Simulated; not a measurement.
# Sb2Au: compression at zero temperature

One table from this session's results is given with a row withheld; the runs are named, their logs left out.

Method: DFT PBE, scalar-relativistic, plane waves, PAW.

2 further runs of the same task are left out: 2 set aside as unsound or not needed.

## The starting structure

It takes space group Fm-3m (No. 225, cubic). The conventional cell has a = 6.881 Å, b = 6.881 Å, c = 6.881 Å, α = 90.00°, β = 90.00°, γ = 90.00°. Around Sb (site symmetry -43m) lie 4 Au at 2.98 Å. Around Au (site symmetry m-3m) lie 8 Sb at 2.98 Å.

Structure file:

```cif
data_structure
_symmetry_space_group_name_H-M 'P 1'
_symmetry_Int_Tables_number 1
_cell_length_a 4.8658
_cell_length_b 4.8658
_cell_length_c 4.8658
_cell_angle_alpha 60.000
_cell_angle_beta 60.000
_cell_angle_gamma 60.000
_cell_volume 81.46
loop_
_atom_site_label
_atom_site_type_symbol
_atom_site_fract_x
_atom_site_fract_y
_atom_site_fract_z
_atom_site_occupancy
Sb1 Sb 0.25000 0.25000 0.25000 1
Sb2 Sb 0.75000 0.75000 0.75000 1
Au1 Au 0.00000 0.00000 0.00000 1
```

It is the result of an earlier relaxation at this level (volume 27.15 Å³/atom; gap on the mesh: none (metal)).

The first run:

The input, input.yaml:

```yaml
crystal:
  lattice:
    - [0.0, 3.4732455376, 3.4732455376]
    - [3.4732455376, 0.0, 3.4732455376]
    - [3.4732455376, 3.4732455376, 0.0]
  atoms:
    - { symbol: Sb, position: [0.25, 0.25, 0.25] }
    - { symbol: Sb, position: [0.75, 0.75, 0.75] }
    - { symbol: Au, position: [0.0, 0.0, 0.0] }
basis:
  ecutwfc: 420
kpoints:
  mp_grid: { grid: [10, 10, 10] }
hamiltonian:
  xc: pbe
scf:
  occupations: { method: gaussian, width: 0.1 }
output:
  forces: true
  stress: true
  eigenvalues: true
relax:
  adjacent_minimum: "off"
  f_tol: 0.008
  max_steps: 50
  cell: { stress_tol: 0.08, p_target: -3.0 }
```

Steps of the session up to this table: Relaxing at -3 GPa; Target pressure 3 GPa; Target pressure 8 GPa; Target pressure 15 GPa; 30 GPa; 60 GPa.

One of the session's tables, all rows but one given; the rest of the session is left out.

Lengths are those of the vectors of the cell that was run:

| P (GPa) | V (Å³/atom) | a (Å) | b (Å) | c (Å) | ΔH (eV/atom) |
| --- | --- | --- | --- | --- | --- |
| -3 | 28.48 | 4.944 | 4.944 | 4.944 | -0.520 |
| 0 | 27.15 | 4.866 | 4.866 | 4.866 | 0.000 |
| 3 | 26.14 | 4.805 | 4.805 | 4.805 | 0.499 |
| 8 | ? | ? | ? | ? | ? |
| 15 | 23.47 | 4.635 | 4.635 | 4.635 | 2.344 |
| 30 | 21.47 | 4.499 | 4.499 | 4.499 | 4.440 |
| 60 | 19.04 | 4.323 | 4.323 | 4.323 | 8.212 |

Estimate the missing values for P (GPa) = 8.

Worked estimate for «V (Å³/atom)». A straight line through the neighbours (3, 26.14) and (15, 23.47) gives 26.14 + (23.47 − 26.14) × (8 − 3) / (15 − 3) = 25.03; a parabola fitted to 4 rows on both sides gives 24.93.

**Answer.** V (Å³/atom): 24.83; a (Å): 4.723; b (Å): 4.723; c (Å): 4.723; ΔH (eV/atom): 1.293. In «V (Å³/atom)» the line misses by +0.20 and the parabola by +0.10.

ΔH is E + PV over the energy at zero pressure; a, b and c are the vectors of the computed cell. 

Run times: 7 timed runs behind this (inputs of 3 atoms) took 16 to 28 s of wall time each (median 23 s), on one thread of Arm Neoverse V1 (where recorded). For example: PBE cell relaxation, 28 s. Launch command of the longest: `dft run input.yaml --threads 1 --pin off --max-ram 2560MiB --backend cpu --events-out ev --progress --plain --runs-dir out`. Some hosts were shared, and the program was a development build.
